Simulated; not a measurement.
Crystal: VO2.

```xyz
3
Lattice="2.5121 -1.5336 0.0000 2.5121 1.5336 0.0000 -1.5529 0.0000 4.8032" Properties=species:S:1:pos:R:3 pbc="T T T"
V     0.0000    0.0000    0.0000
O     0.0740    0.0000    3.8374
O     3.3972    0.0000    0.9658
```

The cell comes from a database or a generator and needn't be the stable form of this composition.

Base run:

```yaml
Program: an electronic-structure code
Functional: PBEsol
Potentials_or_basis: all-electron LAPW, scalar-relativistic
Cutoff: 411 eV (chosen from the basis error)
Basis_error_allowed: 0.002 eV/atom
k_mesh: 10 × 10 × 6
Occupations: fermi-dirac, width 0.05 eV
Spin: collinear spin, ferromagnetic start
Starting_moments: "[2.0, 0.0, 0.0] μB"
```

Its results: band gap on the k mesh none (metal or under the smearing width); pressure -13.1 GPa; net moment 1.00 μB per cell; site moments V +0.93; O -0.04 μB; largest force 0.802 eV/Å.

Question: The run is repeated on the same cell with these changes: hubbard terms from none to V d U = 6 eV. What comes out?

Answer: Band gap on the k mesh 1.87 eV, indirect (least direct gap 2.22 eV); pressure -6.7 GPa; net moment 1.00 μB per cell; site moments V +0.99; O -0.07 μB; largest force 0.694 eV/Å.

The U term pushes filled and empty states of the shell apart.

Caveats: the density of states is complete only up to the lowest level of the last band computed; semilocal functionals often make such compounds metallic where correlation or magnetic order opens a gap, which also shifts bond lengths (some runs); the magnetic state may not be the lowest (some runs); U is the effective U less J, on atomic orbitals that reach past the spheres (some runs).

A k mesh can miss the band edges.

Time and hardware: of two timed runs behind this (inputs of 3 atoms), the shorter took 25 s of wall time and the longer 3.8 min, on 4 threads of Intel Xeon Platinum 8488C (Sapphire Rapids). Launch command: `dft run input.yaml --threads 4 --pin off --max-ram 12288MiB --backend cpu --events-out ev --progress --plain --runs-dir out`. The hosts were shared with other jobs. The program was a development build.
